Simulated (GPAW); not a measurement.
WC (Qusongite):

```
W C
1.0
     2.90650    0.00000    0.00000
    -1.45325    2.51710    0.00000
     0.00000    0.00000    2.83660
W C
1 1
Direct
  0.00000 0.00000 0.00000
  0.66667 0.33333 0.50000
```

- Program: GPAW 26.7.0
- Task: relaxation of cell and atoms
- Functional: PBEsol
- Dispersion: D3(BJ)+ATM
- Potentials or basis: PAW data sets generated in the run's folder for this functional
- Cutoff: 800 eV
- Basis: pw
- k mesh: 9 × 9 × 8
- Occupations: fermi-dirac, width 0.05 eV
- Spin: no spin polarisation

At the start: pressure -9.5 GPa; volume 10.38 Å³/atom.

Where does the relaxation end?

Over 4 steps the energy falls by 6.9 meV/atom and the volume is 10.14 Å³/atom (-2.3 %); space group P-6m2 (No. 187, to 0.05 Å).

The path:
| step | energy change (eV) | largest force (eV/Å) | pressure (GPa) | volume (Å³) |
| --- | --- | --- | --- | --- |
| 1 | 0.0000 | 0.0000 | -9.45 | 20.75 |
| 2 | -0.0113 | 0.0000 | -4.24 | 20.48 |
| 3 | -0.0137 | 0.0000 | 0.10 | 20.27 |
| 4 | -0.0137 | 0.0000 | 0.00 | 20.27 |

Final structure:
```yaml
crystal:
  lattice:
    - [2.88457, 0.00000, 0.00000]
    - [-1.44228, 2.49811, 0.00000]
    - [0.00000, 0.00000, 2.81350]
  atoms:
    - { symbol: W, position: [0.00000, 0.00000, 0.00000] }
    - { symbol: C, position: [0.66667, 0.33333, 0.50000] }
```

Caveat: the real-space grid changes only in steps as the cell moves; pairwise dispersion overbinds metals, which lowers pressure and volume.

Timing: the GPAW run behind this (2 atoms in its input) took 67 s (wall time) on one thread of Arm Neoverse V1. The host was shared, so the time is rough.
